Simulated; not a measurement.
**GaFe3: equation of state with PBE**

The system is GaFe3.

```xyz
4
Lattice="3.7010 0.0000 0.0000 0.0000 3.7010 0.0000 0.0000 0.0000 3.7010" Properties=species:S:1:pos:R:3 pbc="T T T"
Ga    0.0000    0.0000    0.0000
Fe    1.8505    1.8505    0.0000
Fe    1.8505    0.0000    1.8505
Fe    0.0000    1.8505    1.8505
```

| Property | Result |
| --- | --- |
| Program | unnamed code |
| Task | equation of state |
| Functional | PBE |
| Potentials or basis | built-in PAW |
| Cutoff | 420 eV |
| Density cutoff | 1680 eV |
| k mesh | 7 × 7 × 7 |
| Occupations | fermi-dirac, width 0.05 eV |
| Spin | collinear spin, ferromagnetic start |
| Starting moments | [0.0, 3.0, 3.0, 3.0] μB |

```
Equilibrium volume                      : 12.21 Å³/atom
Bulk modulus                            : 174 GPa
Pressure derivative of the bulk modulus : 4.9
```

Energy against volume, from the lowest point:
| volume (Å³/atom) | energy (meV/atom) |
| --- | --- |
| 11.913 | 3.92 |
| 12.167 | 0.00 |
| 12.420 | 1.86 |
| 12.674 | 8.88 |
| 12.927 | 20.47 |
| 13.180 | 36.10 |
| 13.434 | 55.23 |

All runs of the series together: 26 s on 2 threads of Arm Neoverse V2, on a shared host.
